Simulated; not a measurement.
Input and command of a calculation (plane waves; scalar-relativistic PAW potentials unless the input names others):

```yaml
crystal:
  lattice:
    - [3.8417188846, 0.0, 0.0]
    - [-1.9208594423, 3.3270261483, 0.0]
    - [0.0, 0.0, 6.33293273]
  atoms:
    - { symbol: Ga, position: [0.6666666667, 0.3333333333, 0.50005449] }
    - { symbol: Ga, position: [0.3333333333, 0.6666666667, 5.449e-05] }
    - { symbol: P, position: [0.5215031207, 0.2270662423, 0.87394551] }
    - { symbol: P, position: [0.1881697874, 0.5603995756, 0.37394551] }
basis:
  ecutwfc: 420
kpoints:
  mp_grid: { grid: [15, 15, 5] }
hamiltonian:
  xc: pbesol
scf:
  occupations: { method: gaussian, width: 0.05 }
  convergence: { dr2_threshold: 1.0e-09 }
output:
  forces: true
  eigenvalues: true
  stress: true
```

```bash
dft run input.yaml --threads 1 --pin off --max-ram 2560MiB --backend cpu --events-out ev --progress --plain --runs-dir out
```

Abridged log:
```
Warning: output.stress: scf.convergence.dr2_threshold = 1e-9 eV is looser than the 4e-10 eV advised for a printed stress (1e-10 eV for each atom of the cell: 4). ...
Basis set: ecut = 420 eV, 1581 PW (Γ), exchange–correlation on 54×54×90 points (8 copies of the dense FFT grid, shifted against one another)
Bands: 22, of which v1, the nominal top of the filled ones, is band 18 counted from 1 (17 counted from 0)
Symmetry: 1 space group operations
k-points: 563 of 1125 (time reversal used)
SCF iter   1: F=—  HF=-8965.451233 eV  |F-HF|=—  |Δ(HF+E_count)|=         —  Δρ=4.38e-3  dr2=2.07e-2  ethr=1.77e-3  ⟨swp⟩=6.4  Hψ=63124  notcnv=0
SCF iter   2: F=—  HF=-8965.446016 eV  |F-HF|=—  |Δ(HF+E_count)|=   5.22e-3  Δρ=1.72e-3  dr2=3.57e-3  ethr=5.74e-5  ⟨swp⟩=3.0  Hψ=30209  notcnv=0
SCF iter   3: F=—  HF=-8965.445401 eV  |F-HF|=—  |Δ(HF+E_count)|=   6.15e-4  Δρ=5.64e-4  dr2=2.74e-4  ethr=9.92e-6  ⟨swp⟩=2.0  Hψ=16830  notcnv=0
SCF iter   4: F=—  HF=-8965.445317 eV  |F-HF|=—  |Δ(HF+E_count)|=   8.35e-5  Δρ=2.55e-4  dr2=5.62e-5  ethr=7.62e-7  ⟨swp⟩=2.0  Hψ=22114  notcnv=0
SCF iter   5: F=—  HF=-8965.445327 eV  |F-HF|=—  |Δ(HF+E_count)|=   9.56e-6  Δρ=5.86e-5  dr2=3.48e-6  ethr=1.56e-7  ⟨swp⟩=2.2  Hψ=22370  notcnv=0
SCF iter   6: F=—  HF=-8965.445329 eV  |F-HF|=—  |Δ(HF+E_count)|=   2.03e-6  Δρ=1.67e-5  dr2=2.28e-7  ethr=9.67e-9  ⟨swp⟩=2.0  Hψ=22755  notcnv=0
SCF iter   7: F=—  HF=-8965.445329 eV  |F-HF|=—  |Δ(HF+E_count)|=   3.02e-7  Δρ=1.01e-5  dr2=7.32e-8  ethr=6.33e-10  ⟨swp⟩=2.0  Hψ=22879  notcnv=0
SCF iter   8: F=—  HF=-8965.445329 eV  |F-HF|=—  |Δ(HF+E_count)|=   4.42e-8  Δρ=2.40e-6  dr2=4.84e-9  ethr=2.03e-10  ⟨swp⟩=2.0  Hψ=22850  notcnv=0
SCF iter   9: F=-8965.445329 eV  HF=-8965.445329 eV  |F-HF|=7.19e-10  |Δ(HF+E_count)|=   7.19e-9  Δρ=9.00e-7  dr2=7.38e-10  ethr=2.78e-12  ⟨swp⟩=7.2  Hψ=59208  notcnv=0
SCF 1 converged in 9 iterations: F = -8965.445329 eV  dr2 = 7.38e-10
SCF converged after 9 iterations
Free energy (F): -8965.445329 eV
Harris-Foulkes:  -8965.445329 eV  (|F-HF|=7.19e-10)
Internal energy: -8965.445328 eV  (E = F + TS)
E sigma→0 (E₀):  -8965.445329 eV
Entropy (-TS):   -0.000001 eV ( 0.000 meV/atom)
Fermi energy:    7.687883 eV
--- Forces (eV/Å), atoms counted from 1 ---
  atom   1  Ga    -7.35830588    -3.98977006     3.14076460
  atom   2  Ga    -0.78056129    -3.78869199     1.66478435
  atom   3  P      0.62864797     3.80348849    -1.73346047
  atom   4  P      7.51022067     3.97497492    -3.07208694
--- Stress (GPa, compression-positive) ---
       14.075825       5.730829      -9.411120
        5.730829      10.750989      -8.866200
       -9.411120      -8.866200       2.484574
  P = ⅓ Tr σ = 9.1038 GPa (91.038 kbar)
```

Apart from outputs and empty bands, the input differs from a reference run on usual settings in scf.convergence.dr2_threshold: not typed → 1e-09; kpoints.mp_grid.grid: [12, 12, 4] → [15, 15, 5]. The reference, at the same geometry (not necessarily relaxed), gave pressure 9.10 GPa, largest force 9.036 eV/Å, gap on the mesh 0.27 eV. This run converged in 9 SCF iterations (reference: 8) with an energy at zero smearing 0.12 meV/atom above the reference's, pressure 9.10 GPa, largest force 9.036 eV/Å, gap on the mesh 0.20 eV.

Time: 2.7 min on 1 thread of Intel(R) Xeon(R) Processor @ 2.70GHz, on a shared host, peak memory 1 GiB.